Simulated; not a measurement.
Input, command and steps of a relaxation.

```yaml
crystal:
  lattice:
    - [-3.0650515702, 3.0650515702, 2.5155845545]
    - [3.0650515702, -3.0650515702, 2.5155845545]
    - [3.0650515702, 3.0650515702, -2.5155845545]
  atoms:
    - { symbol: Ta, position: [0.6633159248, 0.8366840752, 0.5] }
    - { symbol: Ta, position: [0.8366840752, 0.3366840752, 0.1733681503] }
    - { symbol: Ta, position: [0.3366840752, 0.1633159248, 0.5] }
    - { symbol: Ta, position: [0.1633159248, 0.6633159248, 0.8266318497] }
    - { symbol: Si, position: [0.25, 0.25, 0.0] }
    - { symbol: Si, position: [0.75, 0.75, 0.0] }
basis:
  ecutwfc: 420
kpoints:
  mp_grid: { grid: [10, 10, 10] }
hamiltonian:
  xc: pbe
scf:
  occupations: { method: gaussian, width: 0.1 }
output:
  forces: true
  stress: true
  eigenvalues: true
relax:
  adjacent_minimum: "off"
  f_tol: 0.01
  max_steps: 30
  cell: { stress_tol: 0.1, fix: [volume] }
```

```bash
dft run input.yaml --threads 1 --pin off --max-ram 2560MiB --backend cpu --events-out ev --progress --plain --runs-dir out
```

Level of theory: DFT PBE, scalar-relativistic, plane waves, PAW.

The volume is held at 0.97 times that of the relaxed cell.

Of 4 frames 3 are shown, positions in Å and forces in eV/Å; the SCF threshold varies from step to step. Steps run on the plane waves of an earlier cell, with a Pulay correction in the pressure. The basis is chosen afresh for the last frame, the zero of the energies, and at times for earlier ones too; energy and pressure step there, also at an unchanged geometry. The mark taken_back stands on steps that the optimiser undid.

```xyz
6
Lattice="-3.0651 3.0651 2.5156 3.0651 -3.0651 2.5156 3.0651 3.0651 -2.5156" Properties=species:S:1:pos:R:3:forces:R:3 pbc="T T T" step=1 free_energy_over_end_meV_per_atom=0.06 pressure_GPa=7.01
Ta    2.0639    1.0011    2.5156    0.0417   -0.0417    0.0000
Ta   -1.0011    2.0639    2.5156    0.0417    0.0417    0.0000
Ta    1.0011    2.0639    0.0000   -0.0417    0.0417    0.0000
Ta    4.0662    1.0011    0.0000   -0.0417   -0.0417    0.0000
Si    0.0000    0.0000    1.2578    0.0000    0.0000    0.0000
Si    0.0000    0.0000    3.7734    0.0000    0.0000    0.0000
6
Lattice="-3.0663 3.0663 2.5135 3.0663 -3.0663 2.5135 3.0663 3.0663 -2.5135" Properties=species:S:1:pos:R:3:forces:R:3 pbc="T T T" step=2 free_energy_over_end_meV_per_atom=0.41 pressure_GPa=6.87 taken_back
Ta    2.0723    0.9940    2.5135   -0.1114    0.1114    0.0000
Ta   -0.9940    2.0723    2.5135   -0.1114   -0.1114    0.0000
Ta    0.9940    2.0723    0.0000    0.1114   -0.1114    0.0000
Ta    4.0603    0.9940    0.0000    0.1114    0.1114    0.0000
Si    0.0000    0.0000    1.2567    0.0000    0.0000    0.0000
Si    0.0000    0.0000    3.7702    0.0000    0.0000    0.0000
6
Lattice="-3.0658 3.0658 2.5144 3.0658 -3.0658 2.5144 3.0658 3.0658 -2.5144" Properties=species:S:1:pos:R:3:forces:R:3 pbc="T T T" step=4 free_energy_over_end_meV_per_atom=0.00 pressure_GPa=6.96
Ta    2.0665    0.9993    2.5144   -0.0009    0.0009    0.0000
Ta   -0.9993    2.0665    2.5144   -0.0009   -0.0009    0.0000
Ta    0.9993    2.0665    0.0000    0.0009   -0.0009    0.0000
Ta    4.0651    0.9993    0.0000    0.0009    0.0009    0.0000
Si    0.0000    0.0000    1.2572    0.0000    0.0000    0.0000
Si    0.0000    0.0000    3.7716    0.0000    0.0000    0.0000
```

It took 2.4 min on 1 thread of AMD EPYC 7571, on a shared host, peak memory 0.61 GiB.

Spin–orbit coupling is left out, which can shift energies with elements as heavy as these.